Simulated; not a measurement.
The system is YbS.

```
CELL_PARAMETERS angstrom
0.00000 2.83850 2.83850
2.83850 0.00000 2.83850
2.83850 2.83850 0.00000
ATOMIC_POSITIONS crystal
Yb 0.50000 0.50000 0.50000
S 0.00000 0.00000 0.00000
```

* Program: an electronic-structure code
* Task: relaxation of cell and atoms
* Functional: RPBE
* Dispersion: D4
* Potentials or basis: built-in PAW
* Cutoff: 420 eV (not typed: the program's choice for these potentials)
* k mesh: 8 × 8 × 8
* Occupations: fermi-dirac, width 0.05 eV
* Spin: collinear spin, ferromagnetic start
* Starting moments: [1.0, 0.0] μB

At the start: volume 22.87 Å³/atom.

Question: How do energy, volume and symmetry change on relaxing?

Answer: It ends after 5 steps and the volume is 21.00 Å³/atom (-8.2 %); space group Fm-3m (No. 225, to 0.05 Å); moment 0.00 μB per cell.

The path:
```tsv
step	energy change (eV)	largest force (eV/Å)	volume (Å³)
1	0.0000	0.0000	45.74
2	-0.0480	0.0000	40.65
3	-0.0562	0.0000	42.20
4	-0.0565	0.0000	42.01
5	-0.0558	0.0000	42.01
```

Final structure:
```
Yb S
1.0
     0.00000    2.75911    2.75911
     2.75911    0.00000    2.75911
     2.75911    2.75911    0.00000
Yb S
1 1
Direct
  0.50000 0.50000 0.50000
  0.00000 0.00000 0.00000
```

Caveat: the plane-wave basis is chosen anew once the cell has moved, so the energies of steps on either side of that aren't comparable; without U or exact exchange the f levels are misplaced, which can shift volumes; pairwise dispersion overbinds metals, which lowers pressure and volume; the PAW data sets come from PBE, with cores solved anew for the run's functional, which leaves a small shift of forces and pressure; the starting moments weren't kept.

The RPBE+D4 cell relaxation behind this (2 atoms in its input) took 12 s of wall time on 2 threads of Arm Neoverse V1, with a peak memory of 0.36 GiB. Launch command: `dft run input.yaml --threads 2 --pin off --max-ram 5632MiB --backend cpu --events-out ev --progress --plain --runs-dir out`. The host was shared, and the program was a development build.
